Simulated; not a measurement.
**Ta2C: a Ta atom hops into a vacancy**

One Ta atom is taken out of a 2×2×2 supercell of Ta2C. How high is the barrier for its neighbour Ta12, 3.05 Å away, to move into the hole? The program relaxes both ends, then the band.

All numbers below are computed with an electronic-structure code (DFT PBE, plane waves, PAW, scalar-relativistic, no spin polarisation).

### 1 Starting point

The cell holds 23 atoms (C8Ta15): a = 6.185 Å, b = 6.185 Å, c = 9.849 Å, α = 90.00°, β = 90.00°, γ = 120.00°.

The empty site lies at (1.55, 0.88, -1.22) Å, and Ta12 starts at (3.12, 1.77, 1.25) Å. All atoms were shaken by about 0.02 Å to break the symmetry.

Its coordinates follow in the input file.

### 2 Nudged elastic band

crystal.atoms is the first end and neb.final_atoms the second, which differs in Ta12 alone.

input.yaml

```yaml
crystal:
  lattice:
    - [6.184583, 5.7e-07, 0.0]
    - [-3.09229, 5.35600685, 0.0]
    - [0.0, 0.0, 9.849452]
  atoms:
    - { symbol: Ta, position: [0.1655946, 0.33544409, 0.12907332] }
    - { symbol: Ta, position: [0.33324048, 0.16056926, 0.37429064] }
    - { symbol: C, position: [-0.00123772, -0.00401277, -0.00182995] }
    - { symbol: Ta, position: [0.16766754, 0.33385765, 0.62585669] }
    - { symbol: C, position: [0.0054477, 0.00182119, 0.49748163] }
    - { symbol: Ta, position: [0.16985011, 0.83948648, 0.12954785] }
    - { symbol: Ta, position: [0.33263149, 0.66562453, 0.37346296] }
    - { symbol: C, position: [0.00597463, 0.50359346, 0.00237023] }
    - { symbol: Ta, position: [0.16212346, 0.82687867, 0.62571299] }
    - { symbol: Ta, position: [0.32396333, 0.66302376, 0.87483918] }
    - { symbol: C, position: [0.0011647, 0.50309554, 0.49972572] }
    - { symbol: Ta, position: [0.66919755, 0.32986305, 0.12701091] }
    - { symbol: Ta, position: [0.83495196, 0.16441599, 0.37307705] }
    - { symbol: C, position: [0.49561033, -0.0053578, -0.00070963] }
    - { symbol: Ta, position: [0.66199805, 0.32632507, 0.62487859] }
    - { symbol: Ta, position: [0.83622977, 0.1664375, 0.87676467] }
    - { symbol: C, position: [0.50376296, -0.00102302, 0.49962739] }
    - { symbol: Ta, position: [0.67049909, 0.83070145, 0.12494072] }
    - { symbol: Ta, position: [0.83259346, 0.66769968, 0.37309348] }
    - { symbol: C, position: [0.49770052, 0.50073364, -0.0012324] }
    - { symbol: Ta, position: [0.66937843, 0.82985249, 0.62426282] }
    - { symbol: Ta, position: [0.84047241, 0.66478682, 0.87737421] }
    - { symbol: C, position: [0.49809005, 0.49656188, 0.50348974] }
kpoints:
  mp_grid: { grid: [3, 3, 2] }
magnetization:
  spin_polarized: false
scf:
  occupations: { method: cold, width: 0.15 }
hamiltonian:
  pseudopotentials: { kind: paw }
  xc: pbe
basis:
  ecutwfc: 420
neb:
  images: 3
  relax_end_points: true
  climbing: true
  f_tol: 0.05
  max_iterations: 40
  order_check: false
  final_atoms:
    - { symbol: Ta, position: [0.1655946, 0.33544409, 0.12907332] }
    - { symbol: Ta, position: [0.33324048, 0.16056926, 0.37429064] }
    - { symbol: C, position: [-0.00123772, -0.00401277, -0.00182995] }
    - { symbol: Ta, position: [0.16766754, 0.33385765, 0.62585669] }
    - { symbol: C, position: [0.0054477, 0.00182119, 0.49748163] }
    - { symbol: Ta, position: [0.16985011, 0.83948648, 0.12954785] }
    - { symbol: Ta, position: [0.33263149, 0.66562453, 0.37346296] }
    - { symbol: C, position: [0.00597463, 0.50359346, 0.00237023] }
    - { symbol: Ta, position: [0.16212346, 0.82687867, 0.62571299] }
    - { symbol: Ta, position: [0.32396333, 0.66302376, 0.87483918] }
    - { symbol: C, position: [0.0011647, 0.50309554, 0.49972572] }
    - { symbol: Ta, position: [0.33338515, 0.16502604, -0.12337106] }
    - { symbol: Ta, position: [0.83495196, 0.16441599, 0.37307705] }
    - { symbol: C, position: [0.49561033, -0.0053578, -0.00070963] }
    - { symbol: Ta, position: [0.66199805, 0.32632507, 0.62487859] }
    - { symbol: Ta, position: [0.83622977, 0.1664375, 0.87676467] }
    - { symbol: C, position: [0.50376296, -0.00102302, 0.49962739] }
    - { symbol: Ta, position: [0.67049909, 0.83070145, 0.12494072] }
    - { symbol: Ta, position: [0.83259346, 0.66769968, 0.37309348] }
    - { symbol: C, position: [0.49770052, 0.50073364, -0.0012324] }
    - { symbol: Ta, position: [0.66937843, 0.82985249, 0.62426282] }
    - { symbol: Ta, position: [0.84047241, 0.66478682, 0.87737421] }
    - { symbol: C, position: [0.49809005, 0.49656188, 0.50348974] }
```

Launch:

```sh
$ dft run input.yaml --threads 4 --pin off --max-ram 8192MiB --backend cpu --events-out ev --progress --plain --runs-dir out
```

Log (excerpt; [...] marks lines left out):

```text
Warning: neb: disabling space-group detection — the band's intermediate images generally break the endpoint symmetry, so no spatial operation reduces the k-mesh or symmetrises the density, except that a semilocal band can use its path's symmetry ahead of convergence; time reversal is [...]
Warning: RAYON_NUM_THREADS=4 ignored (pool sized by the plan → 4); use --threads N
[...]
Pseudopotentials: kind: paw
Pseudopotential: Ta, paw, valence charge 13, recommended cutoff 420 eV (normal), Ta.paw
Pseudopotential: C, paw, valence charge 4, recommended cutoff 420 eV (normal), C.paw
Functional definition: PBE
[...]
parallel-image band execution: 3 concurrent image workers
NEB image 0
Crystal: 23 atoms, lattice volume = 326.260 Å³
Basis set: ecut = 420 eV, 6411 PW (Γ), exchange–correlation on 90×90×144 points (8 copies of the dense FFT grid, shifted against one another)
Bands: 137, of which v1, the nominal top of the filled ones, is band 114 counted from 1 (113 counted from 0)
Symmetry: 1 space group operations
k-points: 10 of 18 (time reversal used)
[...]
SCF iter   1: F=—  HF=-151000.374650 eV  |F-HF|=—  |Δ(HF+E_count)|=         —  Δρ=9.42e-3  dr2=4.93e-1  ethr=1.77e-3  ⟨swp⟩=5.9  Hψ=5402  notcnv=0
[...]
NSCF: frozen V_eff on 10 k-points
NEB image 4
[...]
NSCF: frozen V_eff on 10 k-points
NEB end point (image 0): max|allowed force component| = 1.831e0 eV/Å (the criterion of neb.relax_end_points is 1.000e-2)
NEB end point (image 4): max|allowed force component| = 1.312e0 eV/Å (the criterion of neb.relax_end_points is 1.000e-2)
NEB image 0, for its relaxation
[...]
NEB image 0, for its relaxation
[...]
SCF iter   7: F=—  HF=-150999.685999 eV  |F-HF|=—  |Δ(HF+E_count)|=   3.97e-7  S|Δr|=    0.00e0  Δρ=6.39e-6  dr2=2.82e-7  ethr=1.19e-9  ⟨swp⟩=2.0  Hψ=1712  notcnv=0  defer=156
```

### 3 More of the same log

The log, continued (excerpt; [...] marks lines left out):

```text
SCF iter   8: F=-150999.685999 eV  HF=-150999.685999 eV  |F-HF|=6.98e-9  |Δ(HF+E_count)|=   7.09e-8  S|Δr|=    0.00e0  Δρ=2.07e-6  dr2=3.11e-8  ethr=4.41e-11  ⟨swp⟩=5.0  Hψ=4578  notcnv=0
[...]
NEB image 0, for its relaxation
[...]
NEB image 0, for its relaxation
[...]
NEB image 0, for its relaxation
[...]
NEB image 0
[...]
NSCF: frozen V_eff on 10 k-points
NEB end point (image 0): relaxed in 28 SCF iterations, 0.674772 eV lower, largest move of an atom 0.097 Å; not tested for a saddle point
NEB image 4, for its relaxation
[...]
NEB image 4, for its relaxation
[...]
NEB image 4, for its relaxation
[...]
NEB image 4, for its relaxation
[...]
NEB image 4, for its relaxation
[...]
NEB image 4
[...]
SCF iter   1: F=—  HF=-151000.970965 eV  |F-HF|=—  |Δ(HF+E_count)|=         —  Δρ=4.26e-6  dr2=5.11e-8  ethr=2.25e-11  ⟨swp⟩=5.8  Hψ=5803  notcnv=0
```

### 4 The log goes on

The log, continued (excerpt; [...] marks lines left out):

```text
[...]
SCF iter   2: F=-151000.970964 eV  HF=-151000.970964 eV  |F-HF|=7.28e-10  |Δ(HF+E_count)|=   7.57e-7  S|Δr|=    0.00e0  Δρ=2.67e-6  dr2=2.08e-8  ethr=2.25e-11  ⟨swp⟩=3.0  Hψ=3530  notcnv=0
[...]
NSCF: frozen V_eff on 10 k-points
NEB end point (image 4): relaxed in 29 SCF iterations, 0.483338 eV lower, largest move of an atom 0.101 Å; not tested for a saddle point
NEB image 1
[...]
NEB image 2
[...]
NEB image 3
[...]
SCF iter   8: F=-150995.409158 eV  HF=-150995.409158 eV  |F-HF|=2.14e-8  |Δ(HF+E_count)|=   7.89e-9  S|Δr|=    0.00e0  Δρ=2.86e-6  dr2=5.23e-8  ethr=4.41e-11  ⟨swp⟩=5.0  Hψ=4595  notcnv=0
[...]
NEB iter   1: max|band force component| = 1.617e1 eV/Å  barrier→ = 13.4622 eV  barrier← = 13.4622 eV  Δτ_max = 0.2000 Å  (47 SCF iters)
[...]
    - { symbol: Ta, position: [0.8327144629753624, 0.16907208756968334, 0.37610072248612075] }
    - { symbol: C, position: [0.500385494942966, -0.06360122690194676, 0.0003525537117584783] }
    - { symbol: Ta, position: [0.661211568635012, 0.32901649431059327, 0.6339641194464702] }
    - { symbol: Ta, position: [0.849717344606759, 0.1563255294020079, 0.8724004743989738] }
    - { symbol: C, position: [0.5003902729290656, 0.001131129803074871, 0.5003387966238898] }
    - { symbol: Ta, position: [0.6744012803853983, 0.8356125584191435, 0.14092209553165486] }
    - { symbol: Ta, position: [0.8327137479147644, 0.6604621437064168, 0.37609970471385457] }
    - { symbol: C, position: [0.5003844556833229, 0.5608112277448083, 0.00035281420477281666] }
    - { symbol: Ta, position: [0.6672329901989351, 0.8320269895464532, 0.627488896243031] }
    - { symbol: Ta, position: [0.8497186424820479, 0.6902166698097995, 0.8723995342557096] }
    - { symbol: C, position: [0.5003900457129312, 0.4960801059116509, 0.5003388809581784] }
```

It took 6.6 min on 4 threads of Arm Neoverse V2, shared host; peak memory 2.2 GiB.

### 5 The band, image by image

The 3 inner images lie between the fixed ends 0 and 4. Energy is taken from image 0, and the path length is the program's own coordinate along the band.

| image | path (Å) | energy (eV) | Ta12 x y z (Å) | band force (eV/Å) |
| --- | --- | --- | --- | --- |
| 0 | 0.000 | 0.0000 | 3.07 1.76 1.20 | - |
| 1 | 0.809 | 2.9049 | 2.73 1.56 0.64 | 0.027 |
| 2* | 1.618 | 6.4416 | 2.33 1.33 0.00 | 0.013 |
| 3 | 2.426 | 2.9059 | 1.93 1.10 -0.63 | 0.028 |
| 4 | 3.235 | 0.0000 | 1.58 0.90 -1.19 | - |

The star marks the climbing image.

image, energy (eV) and a bar:
```
        0      0.000 
        1      2.905 ##############
        2      6.442 ##############################
        3      2.906 ##############
        4      0.000
```

The top of the band by iteration:

| iteration | highest image above image 0 (eV) | largest band force (eV/Å) |
| --- | --- | --- |
| 1 | 13.4622 | 16.165 |
| 2 | 7.6806 | 6.121 |
| 3 | 6.5440 | 1.486 |
| 4 | 6.4462 | 0.184 |
| 5 | 6.4422 | 0.124 |
| 6 | 6.4416 | 0.028 |

Positions of all images (Å):

```xyz
23
Lattice="6.185 0.000 0.000 -3.092 5.356 0.000 0.000 0.000 9.849" Properties=species:S:1:pos:R:3 pbc="T T T" image=0 dE=0.0000
Ta    0.034    1.762    1.201
Ta    1.553    0.885    3.651
C    -0.033   -0.031    0.020
Ta    0.033    1.762    6.197
C     0.003   -0.010    4.921
Ta   -1.539    4.487    1.202
Ta    0.002    3.560    3.670
C    -1.539    2.671   -0.030
Ta   -1.539    4.486    6.197
Ta    0.034    3.579    8.603
C    -1.539    2.670    4.963
Ta    3.073    1.762    1.202
Ta    4.646    0.890    3.670
C     3.140   -0.031    0.021
Ta    3.073    1.762    6.197
Ta    4.646    0.854    8.604
C     3.103   -0.010    4.921
Ta    1.553    4.456    1.325
Ta    3.104    3.560    3.670
C     1.553    2.717    0.021
Ta    1.553    4.455    6.210
Ta    3.073    3.579    8.603
C     1.553    2.675    4.921
23
Lattice="6.185 0.000 0.000 -3.092 5.356 0.000 0.000 0.000 9.849" Properties=species:S:1:pos:R:3 pbc="T T T" image=1 dE=2.9049
Ta   -0.091    1.799    1.247
Ta    1.588    0.905    3.623
C     0.052    0.018    0.049
Ta    0.035    1.761    6.171
C     0.025    0.003    4.900
Ta   -1.570    4.360    1.247
Ta    0.019    3.570    3.687
C    -1.613    2.628   -0.049
Ta   -1.540    4.488    6.171
Ta   -0.022    3.546    8.513
C    -1.539    2.671    4.983
Ta    2.727    1.563    0.637
Ta    4.641    0.908    3.687
C     3.192   -0.239   -0.033
Ta    3.079    1.766    6.239
Ta    4.749    0.829    8.591
C     3.106    0.010    4.936
Ta    1.560    4.460    1.365
Ta    3.117    3.548    3.686
C     1.400    2.866   -0.033
Ta    1.563    4.462    6.197
Ta    3.103    3.681    8.591
C     1.572    2.667    4.936
23
Lattice="6.185 0.000 0.000 -3.092 5.356 0.000 0.000 0.000 9.849" Properties=species:S:1:pos:R:3 pbc="T T T" image=2 dE=6.4416
Ta   -0.120    1.826    1.264
Ta    1.580    0.901    3.612
C     0.118    0.057    0.043
Ta    0.025    1.758    6.152
C     0.016   -0.002    4.880
Ta   -1.561    4.322    1.264
Ta    0.006    3.563    3.676
C    -1.651    2.606   -0.036
Ta   -1.548    4.482    6.152
Ta   -0.027    3.544    8.468
C    -1.549    2.665    4.977
Ta    2.326    1.332    0.003
Ta    4.627    0.906    3.704
C     3.291   -0.341    0.003
Ta    3.072    1.762    6.244
Ta    4.772    0.837    8.593
C     3.091    0.006    4.928
Ta    1.587    4.476    1.388
Ta    3.108    3.537    3.704
C     1.360    3.004    0.003
Ta    1.554    4.456    6.180
Ta    3.121    3.697    8.593
C     1.561    2.657    4.928
23
Lattice="6.185 0.000 0.000 -3.092 5.356 0.000 0.000 0.000 9.849" Properties=species:S:1:pos:R:3 pbc="T T T" image=3 dE=2.9059
Ta   -0.097    1.834    1.266
Ta    1.573    0.897    3.617
C     0.080    0.035    0.055
Ta    0.011    1.755    6.170
C     0.006   -0.008    4.873
Ta   -1.543    4.338    1.266
Ta   -0.004    3.558    3.659
C    -1.585    2.645   -0.042
Ta   -1.557    4.471    6.170
Ta   -0.001    3.559    8.492
C    -1.557    2.660    4.957
Ta    1.925    1.100   -0.630
Ta    4.617    0.903    3.685
C     3.252   -0.203    0.040
Ta    3.064    1.758    6.233
Ta    4.743    0.864    8.610
C     3.080   -0.004    4.921
Ta    1.582    4.473    1.343
Ta    3.100    3.531    3.685
C     1.460    2.902    0.040
Ta    1.540    4.449    6.170
Ta    3.130    3.659    8.610
C     1.546    2.653    4.921
23
Lattice="6.185 0.000 0.000 -3.092 5.356 0.000 0.000 0.000 9.849" Properties=species:S:1:pos:R:3 pbc="T T T" image=4 dE=0.0000
Ta    0.006    1.809    1.253
Ta    1.579    0.900    3.659
C     0.006   -0.007    0.037
Ta    0.006    1.772    6.187
C     0.006   -0.007    4.893
Ta   -1.513    4.441    1.253
Ta    0.006    3.563    3.647
C    -1.499    2.694   -0.014
Ta   -1.545    4.459    6.187
Ta    0.006    3.563    8.531
C    -1.536    2.673    4.936
Ta    1.579    0.901   -1.195
Ta    4.618    0.900    3.659
C     3.099   -0.054   -0.014
Ta    3.099    1.778    6.205
Ta    4.618    0.901    8.655
C     3.098   -0.012    4.936
Ta    1.525    4.441    1.253
Ta    3.099    3.533    3.659
C     1.512    2.694   -0.014
Ta    1.557    4.459    6.187
Ta    3.099    3.533    8.655
C     1.549    2.673    4.936
```

### 6 What came out

| quantity | value |
| --- | --- |
| relaxation of the ends | 0.675 eV lower, moves up to 0.10 Å; 0.483 eV lower, moves up to 0.10 Å |
| barrier forwards | 6.44 eV |
| barrier backwards | 6.44 eV |
| second end relative to first | 0.000 eV |
| highest image | 2 of 0 to 4, climbing |
| band iterations | 6 |

What this shows: Along this path the system climbs 6.44 eV from the first end (249 kT at 300 K); with a typical attempt rate of 10^13 per second that is roughly 10^-95 events a second. The ends differ by 1 meV at most. The input switches the test of curvatures off, so the top was not shown to be a first-order saddle. The cell of 23 atoms is small, so the barrier is not converged with size.
